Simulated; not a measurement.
# Equation of state of Ca$_{2}$AsI

Space group R-3m:H (No. 166). a = 4.397 Å, b = 4.397 Å, c = 22.290 Å, α = 90.00°, β = 90.00°, γ = 120.00°
```tsv
atom	site	symmetry	x	y	z
Ca	6c	3m	0.3333	0.6667	0.8980
As	3b	-3m	0.6667	0.3333	0.8333
I	3a	-3m	0.0000	0.0000	0.0000
```

The runs use the primitive cell with vectors (2.198, 1.269, 7.430), (-2.198, 1.269, 7.430), (0.000, -2.539, 7.430) Å, to which the k mesh refers.

It takes space group R-3m (No. 166, trigonal). The conventional cell has a = 4.397 Å, b = 4.397 Å, c = 22.290 Å, α = 90.00°, β = 90.00°, γ = 120.00°. Around Ca (site symmetry 3m) lie 3 As at 2.92 Å. As (site symmetry -3m) has 6 Ca at 2.92 Å as nearest neighbours. I (site symmetry -3m) is surrounded by 6 Ca at 3.41 Å.

The cell is COD entry 1538039, as deposited and not checked against the literature; nothing was relaxed.

No spin–orbit coupling, which matters for the heavy atoms here.

Methods: DFT, PBEsol, all-electron LAPW, scalar-relativistic; DFT, PBEsol, PAW with the program's default frozen-core files, scalar-relativistic.

For LAPW: a Γ-centred 7×7×7 k mesh, Fermi–Dirac smearing of 0.03 eV, basis error target 1 meV/atom, no spin polarisation. PAW takes a cutoff of 420 eV at this cell (files made with PBE, cores remade for this functional). The runs share mesh, smearing and spin set-up. Plane-wave (PAW) pressures include the program's estimate of the Pulay term.

The cell above is scaled evenly, with fractional coordinates and shape held.

Q: Estimate the equilibrium volume and bulk modulus that LAPW (all electrons) gives for this fixed shape.

A: V0 = 29.89 Å³/atom, B0 = 39 GPa, B0′ = 4.2, from a third-order Birch–Murnaghan fit to these pressures:
```tsv
V/V(cell)	V (Å³/atom)	P, LAPW (GPa)	P, PAW (GPa)	gap on the k mesh, LAPW (eV)
0.9400	29.235	0.90	0.90	1.45
0.9600	29.857	0.04	0.04	1.48
0.9800	30.479	-0.73	-0.73	1.51
0.9900	30.790	-1.08	-1.08	1.52
1.0000	31.101	-1.42	-1.42	1.54
1.0100	31.412	-1.74	-1.74	1.55
1.0200	31.723	-2.04	-2.04	1.56
1.0400	32.345	-2.60	-2.60	1.58
1.0600	32.967	-3.10	-3.10	1.60
```

PAW's V0 lies 0.00 % from the all-electron value and its B0 0.0 %. With shape and internal coordinates held, B0 is an upper bound to the relaxed modulus.

Time and hardware: 18 timed runs behind this (inputs of 4 atoms) took 9.8 to 74 s of wall time each (median 37 s), on one thread of Arm Neoverse V1 or Arm Neoverse V2. Launch command: `dft run input.yaml --threads 1 --pin off --max-ram 4096MiB --backend cpu --events-out ev --progress --plain --runs-dir out`. The hosts were shared with other jobs. The program was a development build.
